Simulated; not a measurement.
# NbAs2 (C2/m): further runs

One crystal, NbAs2, is run at these levels: PBEsol, PBEsol+U; tasks: projected density of states.

Everything below comes from runs of the program. Logs are shortened: lines on timing, memory, paths and dates and some standing lists are left out, and cuts for length are marked.

## 1. Starting point

It takes space group C2/m (No. 12, monoclinic). The conventional cell has a = 9.368 Å, b = 3.396 Å, c = 7.799 Å, α = 90.00°, β = 119.42°, γ = 90.00°. Nb (site symmetry m) is surrounded by 8 As at 2.66 to 2.74 Å and 1 Nb at 3.04 Å. Around As (site symmetry m) lie 1 As at 2.44 Å and 3 Nb at 2.66 to 2.67 Å. As (site symmetry m) has 5 Nb at 2.70 to 2.74 Å and 3 As at 2.98 to 3.07 Å as nearest neighbours.

## 2. Projected density of states, PBEsol

File input.yaml:

```yaml
crystal:
  lattice:
    - [4.684, -1.698, 0.0]
    - [4.684, 1.698, 0.0]
    - [-3.8309299028, 0.0, 6.79325968]
  atoms:
    - { symbol: Nb, position: [0.8426, 0.8426, 0.8035] }
    - { symbol: Nb, position: [0.1574, 0.1574, 0.1965] }
    - { symbol: As, position: [0.14, 0.14, 0.528] }
    - { symbol: As, position: [0.86, 0.86, 0.472] }
    - { symbol: As, position: [0.5941, 0.5941, 0.8916] }
    - { symbol: As, position: [0.4059, 0.4059, 0.1084] }
hamiltonian:
  xc: pbesol
  pseudopotentials: { kind: paw }
kpoints:
  mp_grid: { grid: [9, 9, 4] }
scf:
  occupations: { method: fermi_dirac, width: 0.05 }
  n_extra_bands: 15
output:
  forces: true
  stress: true
  eigenvalues: true
  dos: { projected: true, de: 0.05, nscf_kmesh: { grid: [14, 14, 6] } }
```

Potentials or basis: built-in PAW.

Run with:

```console
dft run input.yaml --threads 2 --pin off --max-ram 5632MiB --backend cpu --events-out ev --progress --plain --runs-dir out
```

Standard output:

```text
Warning: RAYON_NUM_THREADS=2 ignored (pool sized by the plan → 2); use --threads N
scf.n_extra_bands = 15 over 43 filled bands (N_el = 86.0): the run solves 58 bands
Engine: dft, x86_64-unknown-linux-gnu
Pseudopotentials: kind: paw
Pseudopotential: Nb, paw, valence charge 13, recommended cutoff 420 eV (normal), Nb.paw
Pseudopotential: As, paw, valence charge 15, recommended cutoff 420 eV (normal), As.paw
Functional definition: PBEsol
  exchange = pbesol_x
  correlation = pbesol_c
Crystal: 6 atoms, lattice volume = 108.059 Å³
Basis set: ecut = 420 eV, 2131 PW (Γ), exchange–correlation on 72×72×108 points (8 copies of the dense FFT grid, shifted against one another)
Bands: 58, of which v1, the nominal top of the filled ones, is band 43 counted from 1 (42 counted from 0)
Symmetry: 4 space group operations
Space group: C2/m (ITA 12), of the structure as read, at distance tolerance 4.8e-5 Å
k-points: 95 of 324
Non-local potential: Nb, projectors of the file, l = 0: 3, l = 1: 2, l = 2: 2, l = 3: 1
Non-local potential: As, projectors of the file, l = 0: 2, l = 1: 2, l = 2: 3, l = 3: 1
PAW form: soft (Blöchl's): semilocal exchange-correlation on the pseudo side does not see the compensation charge
PAW frozen core: Nb, regenerated for the run's functional, and the local potential with it (the file was generated under x = pbe(κ = 0.804, μ = 0.2195149727645171), c = pbe(β = 0.06672455060314922))
PAW frozen core: As, regenerated for the run's functional, and the local potential with it (the file was generated under x = pbe(κ = 0.804, μ = 0.2195149727645171), c = pbe(β = 0.06672455060314922))
PAW one-centre angular grid: Nb, 590 points (default); XC on 64 Gauss nodes
PAW one-centre angular grid: As, 590 points (default); XC on 64 Gauss nodes
Initial density: superposition of atomic densities (neutral atoms: chi_scale 0, normalization atom), corrected by the library's trained network
Initial wavefunctions: pseudopotential atomic-orbital guess
Functional: x = pbesol(κ = 0.804, μ = 0.12345679012345678), c = pbesol(β = 0.046)
SCF iter   1: F=—  HF=-28246.537919 eV  |F-HF|=—  |Δ(HF+E_count)|=         —  Δρ=5.17e-3  dr2=1.51e-2  ethr=1.77e-3  ⟨swp⟩=5.9  Hψ=21195  notcnv=0  defer=31
preconditioner: auto → Kerker (q_TF=auto, 2.626 Å⁻¹)  [metal: Δε(μ)=0.090 eV  Ē_g=9.401 eV  σ=0.050 eV  W_gap=0.41  n_scr=30 (ndim 8)  ℏωp=19.6 eV  f_vac=0.000  D(μ)=0.56/eV (n_scr^D=2)]
SCF iter   2: F=—  HF=-28246.537175 eV  |F-HF|=—  |Δ(HF+E_count)|=   7.44e-4  Δρ=3.04e-3  dr2=5.93e-3  ethr=1.75e-5  ⟨swp⟩=1.0  Hψ=6365  notcnv=0  defer=140
SCF iter   3: F=—  HF=-28246.537652 eV  |F-HF|=—  |Δ(HF+E_count)|=   4.77e-4  Δρ=4.45e-4  dr2=3.05e-4  ethr=6.90e-6  ⟨swp⟩=2.0  Hψ=5777  notcnv=0  defer=140
SCF iter   4: F=—  HF=-28246.537598 eV  |F-HF|=—  |Δ(HF+E_count)|=   5.35e-5  Δρ=1.65e-4  dr2=6.65e-5  ethr=3.54e-7  ⟨swp⟩=2.0  Hψ=8792  notcnv=0  defer=140
SCF iter   5: F=—  HF=-28246.537688 eV  |F-HF|=—  |Δ(HF+E_count)|=   8.96e-5  Δρ=4.28e-5  dr2=7.07e-6  ethr=7.74e-8  ⟨swp⟩=2.0  Hψ=8843  notcnv=0  defer=140
SCF iter   6: F=—  HF=-28246.537685 eV  |F-HF|=—  |Δ(HF+E_count)|=   2.88e-6  Δρ=1.51e-5  dr2=4.95e-7  ethr=8.23e-9  ⟨swp⟩=2.0  Hψ=8858  notcnv=0  defer=140
SCF iter   7: F=-28246.537685 eV  HF=-28246.537685 eV  |F-HF|=1.38e-7  |Δ(HF+E_count)|=   1.56e-7  Δρ=5.00e-6  dr2=8.23e-8  ethr=1.16e-10  ⟨swp⟩=8.6  Hψ=23337  notcnv=0
SCF 1 converged in 7 iterations: F = -28246.537685 eV  dr2 = 8.23e-8
NSCF: frozen V_eff on 324 k-points
SCF converged after 7 iterations
Free energy (F): -28246.537685 eV
Harris-Foulkes:  -28246.537685 eV  (|F-HF|=1.38e-7)
Internal energy: -28246.532633 eV  (E = F + TS)
E sigma→0 (E₀):  -28246.535159 eV
Entropy (-TS):   -0.005052 eV (-0.842 meV/atom)
Fermi energy:    14.511098 eV
--- Per-component energies (eV) ---
  E_band       = -908.925443
  E_kinetic    = 1204.984498
  E_local      = -7369.838884  (includes V_loc(G=0)·N_el)
  E_nonlocal   = -2429.402470
  E_hartree    = 3863.561796
  E_xc         = -666.495931
  E_vxc        = -745.860798  (∫ρ·V_xc dr)
  E_paw        = -13209.252662  (= ΣΔE_a)
  E_vpaw       = 704.074585  (= ΣTr[D̂ρ^β])
  E_aug_tail   = 0.000045  (compensation charges beyond the density's cutoff)
  E_ewald      = -9644.332157
  E_core_change = 4.243133  (= ΣΔE_core)
  E_smearing   = -0.005052  (= −TS)
  E_closure    = -0.000000  (closes the sum)
  Σ components = -28246.537685   (vs F -28246.537685, Δ=0.00e0)
--- Forces (eV/Å), atoms counted from 1 ---
  atom   1  Nb     0.01337185    -0.00000000     0.10851295
  atom   2  Nb    -0.01337185     0.00000000    -0.10851295
  atom   3  As     0.18755022    -0.00000000     0.05248604
  atom   4  As    -0.18755022     0.00000000    -0.05248604
  atom   5  As    -0.02781587    -0.00000000     0.07801450
  atom   6  As     0.02781587     0.00000000    -0.07801450
  max |Σ_I F_I| component: 3.47e-18 eV/Å
--- Stress (GPa, compression-positive) ---
       -1.952450      -0.000000      -0.106504
       -0.000000      -2.869434      -0.000000
       -0.106504      -0.000000      -2.286775
  P = ⅓ Tr σ = -2.3696 GPa (-23.696 kbar)
--- Band table (eV; the first three rows and the last of 95) ---
  k-point 0: bands = ["-40.3519", "-40.3234", "-21.1274", "-21.0668", "-21.0611", "-21.0452", "-21.0168", "-20.9851", "-20.9719", "-20.9717", "-20.9651", "-20.9410", "-20.8303", "-20.8184", "-20.8149", "-20.8135", "-20.7972", "-20.7887", "-20.7881", "-20.7870", "-20.7810", "-20.7666", "-16.6316", "-16.5140", "-16.4850", "-16.3959", "-16.3670", "-16.3068", "0.7096", "2.6444", "4.3476", "5.9689", "8.5447", "9.4255", "9.8930", "11.8539", "12.5726", "12.5754", "12.7297", "12.7497", "13.3998", "13.6433", "14.3137", "15.2870", "15.6874", "16.4397", "17.3200", "17.4689", "18.0750", "18.1280", "19.1372", "19.6221", "19.6253", "19.6966", "20.5143", "21.2526", "21.8458", "22.0410"]
  k-point 1: bands = ["-40.3517", "-40.3236", "-21.1274", "-21.0668", "-21.0611", "-21.0453", "-21.0168", "-20.9851", "-20.9719", "-20.9717", "-20.9651", "-20.9410", "-20.8302", "-20.8184", "-20.8149", "-20.8135", "-20.7973", "-20.7887", "-20.7881", "-20.7870", "-20.7809", "-20.7666", "-16.6223", "-16.5190", "-16.4835", "-16.3973", "-16.3656", "-16.3130", "0.8700", "2.2668", "4.5278", "5.9775", "8.7200", "9.7027", "9.8762", "11.8055", "11.9852", "12.4380", "12.7789", "12.9117", "13.6317", "13.6665", "13.8563", "15.3683", "15.9999", "16.1480", "17.2178", "17.2496", "18.0341", "18.2094", "19.1993", "19.4236", "19.9274", "19.9589", "20.6252", "21.1917", "22.0601", "22.9357"]
  k-point 2: bands = ["-40.3515", "-40.3238", "-21.1273", "-21.0668", "-21.0611", "-21.0453", "-21.0168", "-20.9851", "-20.9720", "-20.9717", "-20.9651", "-20.9410", "-20.8301", "-20.8184", "-20.8149", "-20.8135", "-20.7973", "-20.7887", "-20.7881", "-20.7869", "-20.7809", "-20.7667", "-16.6118", "-16.5250", "-16.4820", "-16.3985", "-16.3644", "-16.3193", "1.1344", "1.8319", "4.6564", "5.9819", "9.0666", "9.5838", "10.2782", "11.0715", "12.4443", "12.4472", "12.5030", "12.7700", "13.1953", "13.8975", "14.2886", "14.5697", "16.5764", "16.6544", "16.6615", "17.1609", "17.6908", "18.1999", "19.1988", "19.2797", "19.9946", "20.2879", "20.8914", "21.4685", "22.8280", "22.9187"]
  k-point 94: bands = ["-40.3498", "-40.3219", "-21.1349", "-21.1006", "-21.0367", "-21.0254", "-21.0058", "-20.9989", "-20.9764", "-20.9685", "-20.9544", "-20.9487", "-20.8277", "-20.8186", "-20.8172", "-20.8119", "-20.7975", "-20.7905", "-20.7895", "-20.7883", "-20.7768", "-20.7660", "-16.6233", "-16.5344", "-16.4765", "-16.4262", "-16.3914", "-16.3050", "2.4144", "2.5506", "3.6381", "3.8672", "9.0370", "9.1591", "11.7107", "12.0402", "12.4628", "12.5333", "12.8793", "13.3593", "13.5745", "13.9397", "14.3477", "14.3865", "15.9136", "16.2893", "16.5963", "17.2920", "17.5891", "17.5975", "18.0586", "18.6113", "19.3747", "19.4226", "21.2828", "21.4305", "23.2175", "23.5229"]
```

It took 18 s on 2 threads of AMD EPYC 9R45 (Zen 5), shared host; peak memory 1.1 GiB.

What came out:

```
Free energy                          : -28246.5377 eV
Pressure                             : -2.4 GPa
Largest force                        : 0.195 eV/Å
Band gap on the k mesh               : none (metal or under the smearing width)
Density of states at the Fermi level : 0.24 states/eV per cell
```

Forces in eV/Å, atoms in the order of the input:
```
Nb   0.013  0.000  0.109
Nb  -0.013  0.000 -0.109
As   0.188  0.000  0.052
As  -0.188  0.000 -0.052
As  -0.028  0.000  0.078
As   0.028  0.000 -0.078
```

Stress tensor (GPa, compression positive):
```
-1.95  0.00 -0.11
 0.00 -2.87  0.00
-0.11  0.00 -2.29
```

States per cell in windows of 1 eV (zero at the Fermi level; states under -8 eV left out):
```
from (eV)  total  As 4p  Nb 4d  As 4s  Nb 5s  Nb 4p  Nb 4s
     -8.0   0.00   0.00   0.00   0.00   0.00   0.00   0.00
     -7.0   0.06   0.04   0.01   0.00   0.01   0.00   0.00
     -6.0   2.86   1.99   0.59   0.09   0.14   0.02   0.03
     -5.0   2.74   1.85   0.58   0.16   0.09   0.02   0.02
     -4.0   3.30   2.01   0.94   0.18   0.11   0.02   0.01
     -3.0   5.27   2.85   2.08   0.15   0.08   0.03   0.01
     -2.0   5.72   2.84   2.61   0.08   0.05   0.03   0.00
     -1.0   2.07   0.94   1.04   0.03   0.01   0.01   0.00
      0.0   2.20   0.48   1.53   0.11   0.02   0.00   0.00
      1.0   4.03   1.14   2.30   0.38   0.04   0.01   0.00
      2.0   4.12   1.14   2.41   0.35   0.05   0.00   0.00
      3.0   3.93   1.61   1.85   0.19   0.06   0.00   0.00
      4.0   4.19   2.22   1.47   0.08   0.06   0.00   0.00
      5.0   3.60   1.91   1.00   0.07   0.17   0.00   0.01
      6.0   1.99   0.33   0.13   0.06   0.55   0.00   0.03
      7.0   2.60   0.38   0.11   0.09   0.52   0.00   0.02
```

Caveat: the PAW data sets come from PBE, with cores solved anew for the run's functional, which leaves a small shift of forces and pressure; the density of states is complete only up to the lowest level of the last band computed.

## 3. Projected density of states, PBEsol+U

input.yaml, as its differences from that of step 2:

```diff
@@ -15,2 +15,3 @@
   pseudopotentials: { kind: paw }
+  hubbard: { sites: [{ species: Nb, l: d, u_eff: 1.0 }] }
 kpoints:
```

Potentials or basis: built-in PAW.

Run with:

```console
dft run input.yaml --threads 2 --pin off --max-ram 5632MiB --backend cpu --events-out ev --progress --plain --runs-dir out
```

It took 22 s on 2 threads of AMD EPYC 9R45 (Zen 5), shared host; peak memory 2 GiB.

It converged, with:

| Property | Result |
| --- | --- |
| Free energy | -28244.0900 eV |
| Pressure | -2.1 GPa |
| Largest force | 0.184 eV/Å |
| Band gap on the k mesh | none (metal or under the smearing width) |
| Density of states at the Fermi level | 0.26 states/eV per cell |

Forces in eV/Å, atoms in the order of the input:
```
Nb   0.012  0.000  0.113
Nb  -0.012  0.000 -0.113
As   0.175  0.000  0.056
As  -0.175  0.000 -0.056
As  -0.016  0.000  0.075
As   0.016  0.000 -0.075
```

Stress tensor (GPa, compression positive):
```
-1.69  0.00 -0.21
 0.00 -2.58  0.00
-0.21  0.00 -2.08
```

Levels at points of the mesh, in eV from the Fermi level:
| k point | band 39 | band 40 | band 41 | band 42 | band 43 | band 44 | band 45 | band 46 | band 47 | band 48 |
| --- | --- | --- | --- | --- | --- | --- | --- | --- | --- | --- |
| (0.00, 0.00, 0.00) | -1.79 | -1.75 | -1.13 | -0.88 | -0.22 | 0.79 | 1.19 | 1.91 | 2.78 | 2.94 |
| (0.00, 0.00, -0.50) | -2.02 | -1.74 | -1.32 | -0.63 | -0.22 | 0.05 | 2.06 | 2.14 | 2.15 | 2.62 |

States per cell in windows of 0.5 eV (zero at the Fermi level; states under -8 eV left out):
```
from (eV)  total  As 4p  Nb 4d  As 4s  Nb 5s  Nb 4p  Nb 4s
     -8.0   0.00   0.00   0.00   0.00   0.00   0.00   0.00
     -7.5   0.00   0.00   0.00   0.00   0.00   0.00   0.00
     -7.0   0.00   0.00   0.00   0.00   0.00   0.00   0.00
     -6.5   0.05   0.04   0.01   0.00   0.01   0.00   0.00
     -6.0   1.13   0.80   0.22   0.02   0.06   0.01   0.01
     -5.5   1.69   1.17   0.35   0.06   0.08   0.01   0.01
     -5.0   1.39   0.94   0.29   0.08   0.05   0.01   0.01
     -4.5   1.36   0.92   0.29   0.08   0.05   0.01   0.01
     -4.0   1.51   0.97   0.36   0.09   0.06   0.01   0.01
     -3.5   1.75   1.02   0.55   0.09   0.06   0.01   0.01
     -3.0   2.06   1.18   0.71   0.08   0.04   0.01   0.00
     -2.5   3.16   1.65   1.33   0.07   0.04   0.02   0.00
     -2.0   3.26   1.63   1.48   0.05   0.03   0.02   0.00
     -1.5   2.49   1.23   1.16   0.03   0.02   0.01   0.00
     -1.0   1.67   0.78   0.82   0.02   0.01   0.01   0.00
     -0.5   0.48   0.20   0.26   0.01   0.00   0.00   0.00
      0.0   0.46   0.12   0.31   0.02   0.00   0.00   0.00
      0.5   1.65   0.35   1.15   0.09   0.01   0.00   0.00
      1.0   1.85   0.54   1.07   0.14   0.02   0.00   0.00
      1.5   2.14   0.58   1.23   0.22   0.02   0.00   0.00
      2.0   2.09   0.54   1.23   0.22   0.02   0.00   0.00
      2.5   2.11   0.61   1.24   0.15   0.03   0.00   0.00
      3.0   2.28   0.84   1.17   0.12   0.03   0.00   0.00
      3.5   1.67   0.77   0.70   0.07   0.02   0.00   0.00
      4.0   2.12   1.10   0.78   0.05   0.03   0.00   0.00
      4.5   2.06   1.12   0.69   0.03   0.03   0.00   0.00
      5.0   2.05   1.12   0.59   0.04   0.07   0.00   0.00
      5.5   1.59   0.81   0.42   0.03   0.11   0.00   0.00
      6.0   0.85   0.15   0.07   0.02   0.25   0.00   0.01
      6.5   1.13   0.18   0.07   0.04   0.29   0.00   0.01
      7.0   1.31   0.21   0.06   0.05   0.30   0.00   0.01
      7.5   1.29   0.17   0.05   0.04   0.22   0.00   0.01
```

Eigenvalues of the final occupation matrices:
| site | spin | trace | eigenvalues |
| --- | --- | --- | --- |
| site 1 | 1 | 2.17 | 0.40 0.41 0.42 0.45 0.49 |
| site 2 | 1 | 2.17 | 0.40 0.41 0.42 0.45 0.49 |

Caveat: U without spin polarisation on a metal has little footing; the PAW data sets come from PBE, with cores solved anew for the run's functional, which leaves a small shift of forces and pressure; the U is typed as a test and isn't derived for this compound; the density of states is complete only up to the lowest level of the last band computed.

## 4. Projected density of states, PBEsol+U

input.yaml, as its differences from that of step 3:

```diff
@@ -15,3 +15,3 @@
   pseudopotentials: { kind: paw }
-  hubbard: { sites: [{ species: Nb, l: d, u_eff: 1.0 }] }
+  hubbard: { sites: [{ species: Nb, l: d, u_eff: 2.0 }] }
 kpoints:
```

Run with:

```console
dft run input.yaml --threads 2 --pin off --max-ram 5632MiB --backend cpu --events-out ev --progress --plain --runs-dir out
```

Wall time 22 s (2 threads of AMD EPYC 9R45 (Zen 5), shared host); peak memory 2 GiB.

It converged, with:

```
Free energy                          : -28241.6464 eV
Pressure                             : -1.8 GPa
Largest force                        : 0.175 eV/Å
Band gap on the k mesh               : none (metal or under the smearing width)
Density of states at the Fermi level : 0.24 states/eV per cell
```

Forces on the atoms (eV/Å):
```
Nb   0.010  0.000  0.118
Nb  -0.010  0.000 -0.118
As   0.163  0.000  0.063
As  -0.163  0.000 -0.063
As  -0.004  0.000  0.071
As   0.004  0.000 -0.071
```

Stress tensor (GPa, compression positive):
```
-1.41  0.00 -0.34
 0.00 -2.26  0.00
-0.34  0.00 -1.86
```

Levels at points of the mesh, in eV from the Fermi level:
| k point | band 41 | band 42 | band 43 | band 44 | band 45 | band 46 |
| --- | --- | --- | --- | --- | --- | --- |
| (0.00, 0.00, 0.00) | -1.16 | -0.90 | -0.24 | 0.82 | 1.20 | 1.89 |
| (0.00, 0.00, -0.50) | -1.32 | -0.65 | -0.22 | 0.03 | 2.06 | 2.14 |

States per cell in windows of 0.5 eV (zero at the Fermi level; states under -8 eV left out):
```tsv
from (eV)	total	As 4p	Nb 4d	As 4s	Nb 5s	Nb 4p	Nb 4s
-8.0	0.00	0.00	0.00	0.00	0.00	0.00	0.00
-7.5	0.00	0.00	0.00	0.00	0.00	0.00	0.00
-7.0	0.00	0.00	0.00	0.00	0.00	0.00	0.00
-6.5	0.03	0.02	0.00	0.00	0.00	0.00	0.00
-6.0	0.87	0.62	0.17	0.02	0.05	0.00	0.01
-5.5	1.77	1.24	0.36	0.06	0.08	0.01	0.01
-5.0	1.40	0.95	0.29	0.07	0.05	0.01	0.01
-4.5	1.39	0.95	0.29	0.08	0.05	0.01	0.01
-4.0	1.41	0.92	0.33	0.08	0.05	0.01	0.01
-3.5	1.73	1.02	0.52	0.09	0.06	0.01	0.01
-3.0	2.02	1.17	0.68	0.08	0.04	0.01	0.00
-2.5	2.92	1.55	1.19	0.07	0.04	0.02	0.00
-2.0	3.39	1.68	1.55	0.05	0.03	0.02	0.00
-1.5	2.57	1.28	1.17	0.04	0.02	0.01	0.00
-1.0	1.86	0.88	0.90	0.02	0.01	0.01	0.00
-0.5	0.64	0.27	0.34	0.01	0.00	0.00	0.00
0.0	0.33	0.09	0.21	0.01	0.00	0.00	0.00
0.5	1.54	0.33	1.07	0.08	0.01	0.00	0.00
1.0	1.84	0.52	1.10	0.13	0.02	0.00	0.00
1.5	1.99	0.55	1.13	0.20	0.02	0.00	0.00
2.0	2.34	0.58	1.39	0.25	0.02	0.00	0.00
2.5	1.99	0.56	1.17	0.14	0.03	0.00	0.00
3.0	2.34	0.81	1.25	0.13	0.03	0.00	0.00
3.5	1.74	0.78	0.74	0.08	0.03	0.00	0.00
4.0	2.02	1.04	0.75	0.05	0.02	0.00	0.00
4.5	2.11	1.13	0.72	0.03	0.03	0.00	0.00
5.0	2.01	1.09	0.60	0.04	0.06	0.00	0.00
5.5	1.80	0.93	0.49	0.03	0.11	0.00	0.00
6.0	0.78	0.15	0.07	0.02	0.23	0.00	0.01
6.5	1.11	0.18	0.07	0.03	0.29	0.00	0.01
7.0	1.28	0.21	0.06	0.04	0.29	0.00	0.01
7.5	1.32	0.19	0.06	0.04	0.24	0.00	0.01
```

Eigenvalues of the final occupation matrices:
```
  site  spin  trace               eigenvalues
site 1     1   2.16  0.39 0.41 0.41 0.45 0.49
site 2     1   2.16  0.39 0.41 0.41 0.45 0.49
```

Caveat: U without spin polarisation on a metal has little footing; the PAW data sets come from PBE, with cores solved anew for the run's functional, which leaves a small shift of forces and pressure; the U is typed as a test and isn't derived for this compound; the density of states is complete only up to the lowest level of the last band computed.

(Continued in part 2 of 2.)
